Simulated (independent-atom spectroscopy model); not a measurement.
Peak areas are calculated for a homogeneous solid (computed cross sections, dipole angular factors, TPP-2M paths, tabulated binding energies of the elements, no chemical shifts). The TPP-2M gap parameter is set to 0, which shortens the paths if the solid is an insulator. At this photon energy non-dipole terms are ignored and TPP-2M is extrapolated. Listed are full shells bound by more than 14 eV, with kinetic energy above 150 eV and area above 1 % of the strongest (a doublet is listed only if both partners pass the cuts on binding and kinetic energy, and then whole if its stronger partner passes 1 %); Auger lines and the 2s levels of N, O and F are left out, and shallow levels are bands in real solids. Conditions: photon energy 2984.3 eV, 54.7° between source and analyser; density 21.13 g/cm³.

**Question.** Every element of the compound shows at least one peak. Which elements are present, and in what ratio?

| binding energy (eV) | relative intensity |
| --- | --- |
| 31.4 | 7.1 |
| 33.6 | 5.7 |
| 36.8 | 3.5 |
| 45.3 | 1.8 |
| 48.0 | 4.3 |
| 60.8 | 10.5 |
| 63.0 | 2.2 |
| 63.8 | 8.4 |
| 75.6 | 1.7 |
| 95.2 | 2.0 |
| 243.5 | 28.5 |
| 255.9 | 20.4 |
| 296.3 | 33.5 |
| 311.9 | 24.0 |
| 423.6 | 21.0 |
| 490.4 | 10.0 |
| 495.8 | 22.9 |
| 577.8 | 10.5 |
| 594.1 | 7.8 |
| 691.1 | 8.2 |
| 1809.0 | 98.8 |
| 1872.0 | 67.7 |
| 2040.0 | 100.0 |
| 2116.0 | 67.2 |
| 2281.0 | 33.2 |
| 2575.0 | 10.1 |
| 2820.0 | 4.4 |

In this model the signal per atom, relative to the largest, is 0.988 for the peak at 1809.0, 1.00 for the peak at 2040.0.

**Answer.** IrW. Assignments: 31.4 W 4f7/2, 33.6 W 4f5/2, 36.8 W 5p3/2, 45.3 W 5p1/2, 48.0 Ir 5p3/2, 60.8 Ir 4f7/2, 63.0 Ir 5p1/2, 63.8 Ir 4f5/2, 75.6 W 5s, 95.2 Ir 5s, 243.5 W 4d5/2, 255.9 W 4d3/2, 296.3 Ir 4d5/2, 311.9 Ir 4d3/2, 423.6 W 4p3/2, 490.4 W 4p1/2, 495.8 Ir 4p3/2, 577.8 Ir 4p1/2, 594.1 W 4s, 691.1 Ir 4s, 1809.0 W 3d5/2, 1872.0 W 3d3/2, 2040.0 Ir 3d5/2, 2116.0 Ir 3d3/2, 2281.0 W 3p3/2, 2575.0 W 3p1/2, 2820.0 W 3s. Intensity over signal per atom gives W 98.8/0.988 ≈ 100, Ir 100.0/1.00 ≈ 100, in the ratio 1 : 1.
